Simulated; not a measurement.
**CrAuTe4**

Method: PBE, scalar-relativistic; collinear spin; PAW, 420 eV, Γ-centred 6×8×4 mesh, 0.05 eV Gaussian smearing. The datasets are the program's generated set soft_2.

```
Au Cr Te
1.0
     5.56261    0.00000    0.04131
     0.00000    4.07095    0.00000
    -0.08793    0.00000    7.57303
Au Cr Te
1 1 4
Direct
  0.00000 0.00000 0.00000
  0.00000 0.50000 0.50000
  0.78395 0.50000 0.17689
  0.70632 0.00000 0.61675
  0.21605 0.50000 0.82311
  0.29368 0.00000 0.38325
```

The chain of runs began from a structure of the Materials Project database, expanded in volume; all values here are this work's own. Such entries can be computed or ordered models and not known phases.

Magnetic state: ferromagnetic, site spin moments Cr 2.86; Te -0.06 μB.

The geometry was relaxed with PBE and stays fixed; the gap of the first row includes a band path, the others are on their meshes. A negative pressure means that the level wants a smaller cell.

```tsv
level	k-mesh	gap (eV)	P (GPa)	largest spin moment (μB)
PBE	6×8×4	metal	0.0	2.86
```

**Question.** What do the gap, the largest spin moment and the pressure become under LDA (6×8×4)?

**Answer.** Gap zero (metallic), pressure -5.0 GPa, largest spin moment 2.80 μB.

**Question.** Give the gap, the largest spin moment and the pressure for PBEsol (6×8×4).

**Answer.** Gap zero (metallic), pressure -3.2 GPa, largest spin moment 2.86 μB.

**Why the levels differ.**

The pressures rise from LDA over PBEsol to PBE. The gradient terms favour an uneven density and so weaken the binding; PBEsol's are smaller than PBE's, and LDA has none.

No row holds spin–orbit coupling, which matters for elements this heavy.

The run wasn't fully tested for a lower electronic state. No antiparallel order was tried.

Pressures are a third of the stress tensor's trace.

Time and hardware: 9 of the runs behind this (inputs of 6 atoms) took 28 s to 3.8 min of wall time each (median 2.5 min), on 4 threads of Arm Neoverse V2. Among them: PBEsol single point, 28 s; LDA single point, 28 s; PBE fixed-volume relaxation (6 runs), 2.3 to 3.8 min each. Launch command: `dft run input.yaml --threads 4 --pin off --max-ram 7168MiB --backend cpu --events-out ev --progress --plain --runs-dir out`. This isn't a like-for-like benchmark. The hosts were shared, and the program was a development build.
